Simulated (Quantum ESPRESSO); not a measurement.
# ZrO (P1) in Quantum ESPRESSO: single point with revPBE+D3(BJ)

Aim: the single point of ZrO with revPBE+D3(BJ).

All numbers are computed with Quantum ESPRESSO 7.5; they aren't measurements. Logs are shortened: lines on timing, memory, paths and dates and some standing lists are left out, and cuts for length are marked.

## Step 1: Starting point

The typed cell holds 4 atoms: a = 3.267 Å, b = 3.267 Å, c = 4.620 Å, α = 90.00°, β = 90.00°, γ = 90.00°.

## Step 2: Single point, revPBE+D3(BJ)

File pw.in:

```
&CONTROL
  calculation = 'scf'
  prefix = 'pwscf'
  outdir = './tmp'
  pseudo_dir = './pseudo'
  tprnfor = .true.
  tstress = .true.
  disk_io = 'nowf'
/
&SYSTEM
  ibrav = 0
  nat = 4
  ntyp = 2
  ecutwfc = 91
  nbnd = 26
  input_dft = 'revpbe'
  occupations = 'smearing'
  smearing = 'mp'
  degauss = 0.00734986
  vdw_corr = 'grimme-d3'
  dftd3_version = 4
  tot_charge = 0.5
/
&ELECTRONS
  conv_thr = 8d-10
  electron_maxstep = 120
  mixing_beta = 0.5
  mixing_mode = 'local-TF'
/
ATOMIC_SPECIES
Zr    91.2240 Zr.upf
O     15.9990 O.upf
CELL_PARAMETERS angstrom
   0.0000000000   -2.3100000000   -2.3100000000
   0.0000000000    2.3100000000   -2.3100000000
   4.6200000000    0.0000000000    0.0000000000
ATOMIC_POSITIONS crystal
Zr     0.5574961000    0.4509040900    0.4318970900
Zr     0.0574961000    0.9509040900    0.9318970900
O      0.4425039000    0.5490959100    0.0681029100
O      0.9425039000    0.0490959100    0.5681029100
K_POINTS automatic
8 8 6 0 0 0
```

Potentials or basis: unnamed-code NC SR PBE.

The run is started by

```bash
OMP_NUM_THREADS=1 pw.x -in pw.in > pw.out
```

pw.out:

```text
[... set-up lines left out ...]
     Self-consistent Calculation

     iteration #  1     ecut=    91.00 Ry     beta= 0.50
     Davidson diagonalization with overlap
     ethr =  1.00E-02,  avg # of iterations =  2.4

     total energy              =    -271.45408886 Ry
     estimated scf accuracy    <       1.28918273 Ry

     iteration #  2     ecut=    91.00 Ry     beta= 0.50
     Davidson diagonalization with overlap
     ethr =  3.63E-03,  avg # of iterations =  2.0

     total energy              =    -271.51659274 Ry
     estimated scf accuracy    <       0.15193131 Ry

     iteration #  3     ecut=    91.00 Ry     beta= 0.50
     Davidson diagonalization with overlap
     ethr =  4.28E-04,  avg # of iterations =  2.6

     total energy              =    -271.54036802 Ry
     estimated scf accuracy    <       0.01538957 Ry

     iteration #  4     ecut=    91.00 Ry     beta= 0.50
     Davidson diagonalization with overlap
     ethr =  4.34E-05,  avg # of iterations =  5.4

     total energy              =    -271.54216805 Ry
     estimated scf accuracy    <       0.00254398 Ry

     iteration #  5     ecut=    91.00 Ry     beta= 0.50
     Davidson diagonalization with overlap
     ethr =  7.17E-06,  avg # of iterations =  3.8

     total energy              =    -271.54272941 Ry
     estimated scf accuracy    <       0.00008190 Ry

     iteration #  6     ecut=    91.00 Ry     beta= 0.50
     Davidson diagonalization with overlap
     ethr =  2.31E-07,  avg # of iterations =  3.8

     total energy              =    -271.54272880 Ry
     estimated scf accuracy    <       0.00005856 Ry

     iteration #  7     ecut=    91.00 Ry     beta= 0.50
     Davidson diagonalization with overlap
     ethr =  1.65E-07,  avg # of iterations =  2.0

     total energy              =    -271.54274000 Ry
     estimated scf accuracy    <       0.00000054 Ry

     iteration #  8     ecut=    91.00 Ry     beta= 0.50
     Davidson diagonalization with overlap
     ethr =  1.51E-09,  avg # of iterations =  4.0

     total energy              =    -271.54274022 Ry
     estimated scf accuracy    <       0.00000005 Ry

     iteration #  9     ecut=    91.00 Ry     beta= 0.50
     Davidson diagonalization with overlap
     ethr =  1.33E-10,  avg # of iterations =  2.6

     total energy              =    -271.54274022 Ry
     estimated scf accuracy    <       0.00000004 Ry

     iteration # 10     ecut=    91.00 Ry     beta= 0.50
     Davidson diagonalization with overlap
     ethr =  1.06E-10,  avg # of iterations =  2.0

     End of self-consistent calculation

     Number of k-points >= 100: set verbosity='high' to print the bands.

     the Fermi energy is    17.6060 ev

!    total energy              =    -271.54274022 Ry
     estimated scf accuracy    <          1.8E-10 Ry
     smearing contrib. (-TS)   =      -0.00008608 Ry
     internal energy E=F+TS    =    -271.54265414 Ry

     The total energy is F=E-TS. E is the sum of the following terms:
     one-electron contribution =     -36.18745005 Ry
     hartree contribution      =      41.60042081 Ry
     xc contribution           =     -59.34624008 Ry
     ewald contribution        =    -217.41192953 Ry
     DFT-D3 Dispersion         =      -0.19745529 Ry

     convergence has been achieved in  10 iterations

     Forces acting on atoms (cartesian axes, Ry/au):

     atom    1 type  1   force =     0.28272726    0.07680254   -0.00588459
     atom    2 type  1   force =     0.28272724    0.07680289   -0.00588460
     atom    3 type  2   force =    -0.28272733   -0.07680271    0.00588463
     atom    4 type  2   force =    -0.28272717   -0.07680273    0.00588456

     Total force =     0.586065     Total SCF correction =     0.000040

     Computing stress (Cartesian axis) and pressure

          total   stress  (Ry/bohr**3)                   (kbar)     P=      233.62
   0.00457472  -0.00281697  -0.00009757          672.96     -414.39      -14.35
  -0.00281697   0.00153737   0.00000517         -414.39      226.15        0.76
  -0.00009757   0.00000517  -0.00134772          -14.35        0.76     -198.26

=------------------------------------------------------------------------------=
   JOB DONE.
=------------------------------------------------------------------------------=
```

Run time: 8 min. Hardware: 1 thread of Intel Xeon Platinum 8175M at 2.50GHz (Skylake/Cascade Lake), shared host; peak memory 0.45 GiB.

What came out:

- Free energy: -3694.5272 eV
- Pressure: 23.4 GPa
- Largest force: 7.534 eV/Å
- Band gap on the k mesh: none (metal or under the smearing width)

Forces on the atoms (eV/Å):
```
Zr   7.269  1.975 -0.151
Zr   7.269  1.975 -0.151
O   -7.269 -1.975  0.151
O   -7.269 -1.975  0.151
```

Stress tensor (GPa, compression positive):
```
 67.30 -41.44  -1.44
-41.44  22.62   0.08
 -1.44   0.08 -19.83
```

Levels at points of the mesh, in eV from the Fermi level:
| k point | band 15 | band 16 | band 17 | band 18 | band 19 | band 20 | band 21 | band 22 |
| --- | --- | --- | --- | --- | --- | --- | --- | --- |
| (0.00, 0.00, 0.00) | -6.55 | -6.34 | -1.31 | -0.98 | -0.42 | 0.77 | 1.39 | 1.83 |
| (0.00, 0.00, -0.50) | -6.39 | -6.39 | -1.09 | -1.09 | 0.12 | 0.12 | 2.00 | 2.00 |
| (0.00, -0.50, 0.00) | -6.09 | -6.09 | -1.17 | -1.17 | 1.25 | 1.25 | 2.60 | 2.60 |
| (0.00, -0.50, -0.50) | -7.13 | -5.85 | -1.10 | -0.52 | -0.26 | 1.91 | 2.87 | 3.12 |
| (-0.50, -0.50, 0.00) | -6.48 | -6.37 | 0.13 | 0.40 | 1.63 | 2.55 | 3.70 | 4.18 |
| (-0.50, -0.50, -0.50) | -6.66 | -6.66 | 1.37 | 1.37 | 2.01 | 2.01 | 2.17 | 2.17 |
| (-0.50, 0.00, 0.00) | -6.14 | -6.14 | -1.06 | -1.06 | 1.36 | 1.36 | 2.71 | 2.71 |
| (-0.50, 0.00, 0.50) | -7.10 | -5.85 | -1.00 | -0.35 | -0.14 | 2.23 | 2.89 | 3.28 |

Caveat: the cell carries a net charge on a neutralising background, which shifts energy and pressure; the potentials were made for another functional, which shifts forces and pressure; so large a pressure means that the cell lies far from this level's equilibrium, or that cutoff or potentials fall short; pairwise dispersion overbinds metals, which lowers pressure and volume.

## Step 3: For comparison

An earlier run on the cell as given: functional PBE; potentials or basis SSSP 1.3 efficiency PBE; cutoff 748 eV; density cutoff 5987 eV; k mesh 8 × 8 × 6; occupations fermi-dirac, width 0.05 eV; no spin polarisation.

* Pressure: 61.2 GPa
* Largest force: 7.292 eV/Å
* Band gap on the k mesh: none (metal or under the smearing width)
